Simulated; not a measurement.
Input and command of a calculation (plane waves; scalar-relativistic PAW potentials unless the input names others):

```yaml
crystal:
  lattice:
    - [3.1493511256, 0.0, 0.0]
    - [-1.5746755628, 2.7274180802, 0.0]
    - [0.0, 0.0, 40.2678641426]
  atoms:
    - { symbol: S, position: [0.3333333333, 0.6666666667, 0.2110864378] }
    - { symbol: Mo, position: [0.6666666667, 0.3333333333, 0.2499726983] }
    - { symbol: S, position: [0.3333333333, 0.6666666667, 0.288858959] }
    - { symbol: S, position: [0.6666666667, 0.3333333333, 0.3612155065] }
    - { symbol: Mo, position: [0.3333333333, 0.6666666667, 0.4001017671] }
    - { symbol: S, position: [0.6666666667, 0.3333333333, 0.4389880277] }
    - { symbol: S, position: [0.3333333333, 0.6666666667, 0.5113289256] }
    - { symbol: Mo, position: [0.6666666667, 0.3333333333, 0.5502239609] }
    - { symbol: S, position: [0.3333333333, 0.6666666667, 0.5891300528] }
    - { symbol: S, position: [0.6666666667, 0.3333333333, 0.6619112] }
    - { symbol: Mo, position: [0.3333333333, 0.6666666667, 0.7009936977] }
    - { symbol: S, position: [0.6666666667, 0.3333333333, 0.7411434853] }
    - { symbol: H, position: [0.6666666667, 0.3333333333, 0.776359839], spin: 1.0 }
basis:
  ecutwfc: 420
kpoints:
  mp_grid: { grid: [9, 9, 1] }
hamiltonian:
  xc: pbe
  dispersion: d3bj
scf:
  occupations: { method: fermi_dirac, width: 2.0 }
  max_iter: 80
output:
  forces: true
  eigenvalues: true
magnetization:
  spin_polarized: true
efield:
  axis: 3
  dipole_correction: true
  ramp_width: 0.04
```

```bash
dft run input.yaml --threads 2 --pin off --max-ram 5120MiB --backend cpu --events-out ev --progress --plain --runs-dir out
```

Abridged log:
```
Basis set: ecut = 420 eV, 6687 PW (Γ), exchange–correlation on 48×48×540 points (8 copies of the dense FFT grid, shifted against one another)
Bands: 206, of which v1, the nominal top of the filled ones, is band 53 counted from 1 (52 counted from 0)
Symmetry: 6 space group operations
k-points: 12 of 81 (time reversal used)
SCF iter   1: F=—  HF=-27112.949521 eV  |F-HF|=—  |Δ(HF+E_count)|=         —  Δρ=2.36e-2 (↑2.23e-2 ↓2.36e-2) dr2=1.03e1  dr2_m=2.08e-1  M=0.223 μB ∫|m|=0.307 μB  β_m=0.30  ethr=3.10e-3  p=0.000 e·Å  D=8.31e-7 V/Å  ΔV_dip= 0.00 eV  dr2_dipole=1.12e0  V_vac-E_F(+/−)=5.65/5.65 eV  ⟨swp⟩=11.3  Hψ=30953  notcnv=0
efield: sawtooth ramp at fractional position 0.9737 (placed from the atoms, in the widest stretch of the axis that holds none; the zero of the levels goes with the place), width 0.0400; the density the first Hamiltonian is built on has a dipole p = 0.000 e·Å; the dipole correction subtracts the counter field D = 8.31e-7 V/Å, which shifts the + side's vacuum level by  0.00 eV against the − side's; the planar-averaged density in the ramp window peaks in size at 1.3e-6 e/Å³
spin=Collinear: LDOS preconditioning applied to the charge; magnetization (m = ρ↑ − ρ↓) channel mixes plain (no charge-response kernel on spin).
SCF iter   2: F=—  HF=-27111.874751 eV  |F-HF|=—  |Δ(HF+E_count)|=    1.07e0  Δρ=1.62e-2 (↑1.46e-2 ↓1.62e-2) dr2=4.97e0  dr2_m=1.41e-1  M=0.166 μB ∫|m|=0.223 μB  β_m=0.30  ethr=3.10e-3  p=0.000 e·Å  D=3.64e-6 V/Å  ΔV_dip= 0.00 eV  dr2_dipole=3.06e-1  V_vac-E_F(+/−)=6.14/6.14 eV  ⟨swp⟩=1.0  Hψ=5688  notcnv=0  κ⁻¹=1.0e0(r=1)
SCF iter   3: F=—  HF=-27111.257833 eV  |F-HF|=—  |Δ(HF+E_count)|=   6.17e-1  Δρ=7.72e-3 (↑6.15e-3 ↓7.72e-3) dr2=7.15e-1  dr2_m=9.02e-2  M=0.123 μB ∫|m|=0.170 μB  β_m=0.30  ethr=3.10e-3  p=-0.001 e·Å  D=-7.32e-4 V/Å  ΔV_dip=0.03 eV  dr2_dipole=1.16e-2  V_vac-E_F(+/−)=7.30/7.28 eV  ⟨swp⟩=1.0  Hψ=4944  notcnv=0  κ⁻¹=5.9e-2(r=2)
SCF iter   4: F=—  HF=-27111.279556 eV  |F-HF|=—  |Δ(HF+E_count)|=   2.17e-2  Δρ=4.82e-3 (↑4.04e-3 ↓4.82e-3) dr2=7.26e-2  dr2_m=5.66e-2  M=0.092 μB ∫|m|=0.131 μB  β_m=0.30  ethr=6.81e-4  p=-0.002 e·Å  D=-7.95e-4 V/Å  ΔV_dip=0.03 eV  dr2_dipole=1.46e-3  V_vac-E_F(+/−)=8.00/7.98 eV  ⟨swp⟩=1.0  Hψ=5688  notcnv=0  κ⁻¹=1.0e-2(r=3)
SCF iter   5: F=—  HF=-27111.325344 eV  |F-HF|=—  |Δ(HF+E_count)|=   4.58e-2  Δρ=3.70e-3 (↑3.11e-3 ↓3.70e-3) dr2=3.35e-2  dr2_m=3.52e-2  M=0.070 μB ∫|m|=0.103 μB  β_m=0.30  ethr=6.92e-5  p=-0.002 e·Å  D=-1.25e-3 V/Å  ΔV_dip=0.05 eV  dr2_dipole=2.91e-3  V_vac-E_F(+/−)=8.23/8.19 eV  ⟨swp⟩=1.3  Hψ=4973  notcnv=0  κ⁻¹=2.8e-4(r=4)
SCF iter   6: F=—  HF=-27111.356416 eV  |F-HF|=—  |Δ(HF+E_count)|=   3.11e-2  Δρ=2.74e-3 (↑2.53e-3 ↓2.74e-3) dr2=7.83e-3  dr2_m=2.19e-2  M=0.054 μB ∫|m|=0.081 μB  β_m=0.30  ethr=3.19e-5  p=-0.004 e·Å  D=-2.29e-3 V/Å  ΔV_dip=0.09 eV  dr2_dipole=7.23e-4  V_vac-E_F(+/−)=8.54/8.47 eV  ⟨swp⟩=2.0  Hψ=6330  notcnv=0  κ⁻¹=3.3e-5(r=5)
SCF iter   7: F=—  HF=-27111.373414 eV  |F-HF|=—  |Δ(HF+E_count)|=   1.70e-2  Δρ=2.13e-3 (↑2.02e-3 ↓2.13e-3) dr2=3.49e-3  dr2_m=1.36e-2  M=0.041 μB ∫|m|=0.065 μB  β_m=0.39  ethr=7.46e-6  p=-0.005 e·Å  D=-2.65e-3 V/Å  ΔV_dip=0.11 eV  dr2_dipole=5.33e-4  V_vac-E_F(+/−)=8.65/8.56 eV  ⟨swp⟩=2.0  Hψ=7710  notcnv=0
Mixer restart at iter 7: flushing history
spin-set hold released at iteration 7 (site moments contracting): the magnetisation degrees of freedom join the quasi-Newton model from the next iteration; the mixer history was flushed
SCF iter   8: F=—  HF=-27111.386241 eV  |F-HF|=—  |Δ(HF+E_count)|=   1.28e-2  Δρ=1.57e-3 (↑1.44e-3 ↓1.57e-3) dr2=2.27e-3  dr2_m=7.15e-3  M=0.030 μB ∫|m|=0.048 μB  β_m=0.65  ethr=3.32e-6  p=-0.006 e·Å  D=-2.99e-3 V/Å  ΔV_dip=0.12 eV  dr2_dipole=4.71e-4  V_vac-E_F(+/−)=8.71/8.61 eV  ⟨swp⟩=2.0  Hψ=6686  notcnv=0
density mixer auto → msr1: a metal under ldos (density of states about μ 1.08 of a free-electron gas's, 28 screened modes)
SCF iter   9: F=—  HF=-27111.400423 eV  |F-HF|=—  |Δ(HF+E_count)|=   1.42e-2  Δρ=1.10e-4 (↑1.10e-4 ↓1.08e-4) dr2=2.48e-5  dr2_m=3.68e-5  M=-0.001 μB ∫|m|=0.003 μB  β_m=0.77  ethr=2.16e-6  p=-0.008 e·Å  D=-4.02e-3 V/Å  ΔV_dip=0.16 eV  dr2_dipole=1.94e-5  V_vac-E_F(+/−)=8.87/8.73 eV  ⟨swp⟩=3.0  Hψ=9280  notcnv=0
SCF iter  10: F=—  HF=-27111.400262 eV  |F-HF|=—  |Δ(HF+E_count)|=   1.61e-4  Δρ=4.57e-5 (↑4.57e-5 ↓4.31e-5) dr2=2.56e-6  dr2_m=6.14e-6  M= 0.000 μB ∫|m|=0.002 μB  β_m=0.89  ethr=2.36e-8  p=-0.008 e·Å  D=-4.01e-3 V/Å  ΔV_dip=0.16 eV  dr2_dipole=1.88e-6  V_vac-E_F(+/−)=8.87/8.74 eV  ⟨swp⟩=3.4  Hψ=10647  notcnv=0
SCF iter  11: F=—  HF=-27111.400275 eV  |F-HF|=—  |Δ(HF+E_count)|=   1.29e-5  Δρ=1.01e-5 (↑8.60e-6 ↓1.01e-5) dr2=2.14e-6  dr2_m=4.89e-8  M=0.000 μB ∫|m|=0.000 μB  β_m=0.72  ethr=2.44e-9  p=-0.008 e·Å  D=-4.01e-3 V/Å  ΔV_dip=0.16 eV  dr2_dipole=1.97e-9  V_vac-E_F(+/−)=8.88/8.74 eV  ⟨swp⟩=3.8  Hψ=12585  notcnv=0
SCF iter  12: F=—  HF=-27111.400274 eV  |F-HF|=—  |Δ(HF+E_count)|=   1.10e-6  Δρ=1.26e-6 (↑1.26e-6 ↓1.17e-6) dr2=8.34e-9  dr2_m=4.06e-9  M=0.000 μB ∫|m|=0.000 μB  β_m=0.81  ethr=9.52e-11  p=-0.008 e·Å  D=-4.01e-3 V/Å  ΔV_dip=0.16 eV  dr2_dipole=7.01e-13  V_vac-E_F(+/−)=8.88/8.74 eV  ⟨swp⟩=16.5  Hψ=30481  notcnv=0
SCF iter  13: F=—  HF=-27111.400274 eV  |F-HF|=—  |Δ(HF+E_count)|=   3.10e-8  Δρ=3.44e-7 (↑3.38e-7 ↓3.44e-7) dr2=1.11e-9  dr2_m=2.21e-10  M=0.000 μB ∫|m|=0.000 μB  β_m=0.78  ethr=7.94e-12  p=-0.008 e·Å  D=-4.01e-3 V/Å  ΔV_dip=0.16 eV  dr2_dipole=2.29e-11  V_vac-E_F(+/−)=8.87/8.74 eV  ⟨swp⟩=5.0  Hψ=16052  notcnv=0
SCF iter  14: F=-27111.400274 eV  HF=-27111.400274 eV  |F-HF|=9.35e-10  |Δ(HF+E_count)|=   2.65e-9  Δρ=8.58e-8 (↑7.94e-8 ↓8.58e-8) dr2=8.39e-11  dr2_m=1.23e-11  M=0.000 μB ∫|m|=0.000 μB  ethr=1.06e-12  p=-0.008 e·Å  D=-4.01e-3 V/Å  ΔV_dip=0.16 eV  dr2_dipole=1.08e-11  V_vac-E_F(+/−)=8.87/8.74 eV  ⟨swp⟩=3.6  Hψ=13125  notcnv=0
SCF 1 converged in 14 iterations: F = -27111.400274 eV  dr2 = 8.39e-11
WARN: the starting moments were not kept: the SCF closed with an absolute magnetisation of 2.1e-5 μB, where they sum to 1 μB in size (1 site). That is at most 0.1 of that sum. Measured as dr2_m measures the in/out step, that magnetisation stands 2.0e-11 eV from none, at or under the dr2_threshold of 1.0e-7 eV: it is no larger than a step whose dr2_m would equal this threshold. The system may hold no moment; this SCF shows only that its start led to no more than that. To try another start: raise the starting moments (crystal.atoms[].spin, magnetization.per_species, magnetization.initial_magneti ...
SCF converged after 14 iterations
Magnetization: 0.0000 μB (52.5000 up, 52.5000 down)
Absolute magnetization: 0.0000 μB (∫|ρ↑−ρ↓|, with the PAW one-centre terms)
Spin contamination: 0.0000 ħ² per cell (⟨S²⟩ above its minimum at these occupations)
Per-site moments (μB) at R_I (Å): [(0.0, 0.98983463), (-6.75570254e-9, 0.98983463), (0.0, 0.98983463), (0.0, 0.98983463), (-6.69052048e-9, 0.98983463), (0.0, 0.98983463), (0.0, 0.98992975), (-8.19144651e-9, 0.98992975), (-3.13828302e-9, 0.99004962), (-1.80631062e-7, 0.99196476), (4.79076414e-7, 0.99196476), (-1.62775464e-7, 0.58496103), (2.67339135e-7, 0.58496103)]
Free energy (F): -27111.400274 eV
Harris-Foulkes:  -27111.400274 eV  (|F-HF|=9.35e-10)
Internal energy: -27023.078349 eV  (E = F + TS)
E sigma→0 (E₀):  -27067.239312 eV
Entropy (-TS):   -88.321925 eV (-6793.994 meV/atom)
Fermi energy:    4.037284 eV
Dipole field:    D = -0.004011 V/Å  (p = -0.007666 e·Å, saw-weighted, corrected)
Work function:   Φ+ = 8.8750 eV (in doubt: plateau slope 1.6e-1 eV/Å)   Φ− = 8.7386 eV (in doubt: plateau slope 1.5e-1 eV/Å)
Levels:          The Fermi level and band energies are counted from a zero that moves with the ramp; work functions are not
Vacuum region:   at the solve's end the planar-averaged density reaches 5.01e-4 e/Å³ inside the ramp window [0.9489, 0.0386] (bound 1e-5 e/Å³)
  E_disp       = -4.957628  (pairwise vdW)
--- Forces (eV/Å), atoms counted from 1 ---
  atom   1  S      0.00000000     0.00000000    -3.36799092
  atom   2  Mo     0.00000000     0.00000000     0.04560634
  atom   3  S      0.00000000     0.00000000     3.20512526
  atom   4  S      0.00000000     0.00000000    -3.18802599
  atom   5  Mo     0.00000000     0.00000000     0.00164229
  atom   6  S      0.00000000     0.00000000     3.19018929
  atom   7  S      0.00000000     0.00000000    -3.18528363
  atom   8  Mo     0.00000000     0.00000000     0.00163937
  atom   9  S      0.00000000     0.00000000     3.18950317
  atom  10  S      0.00000000     0.00000000    -3.01390272
  atom  11  Mo     0.00000000     0.00000000     0.24293217
  atom  12  S      0.00000000     0.00000000     1.87537827
  atom  13  H      0.00000000     0.00000000     1.00381377
```

Task: Find the fault.

Result: The fault is a smearing of electronvolts (scf.occupations: {"method": "gaussian", "width": 0.05} → {"method": "fermi_dirac", "width": 2.0}, the first being the value of the sound run). Setting it back cures it. The log, from which this was withheld above, says: «WARN: efield: at this solve's end the planar-averaged density reaches 5.01e-4 e/Å³ inside the ramp window [0.9489, 0.0386] (bound 1e-5 e/Å³); the window's nearer edge stands 6.95 Å from this solve's nearest atom along the axis. Its work functions, free energy, forces, stress, dipole, levels and responses can be off …» The run converged all the same, with an energy at zero smearing 217 meV/atom above the reference's, largest force 3.368 eV/Å, no gap on the mesh, so convergence alone doesn't show that an input is right. A reference run on usual settings, whose relaxation ended at this geometry, converged, and the end of its own relaxation has largest force 0.045 eV/Å, no gap on the mesh.

It took 2.3 min on 2 threads of Intel(R) Xeon(R) Platinum 8259CL CPU @ 2.50GHz (Skylake/Cascade Lake) (shared host), peak memory 2 GiB.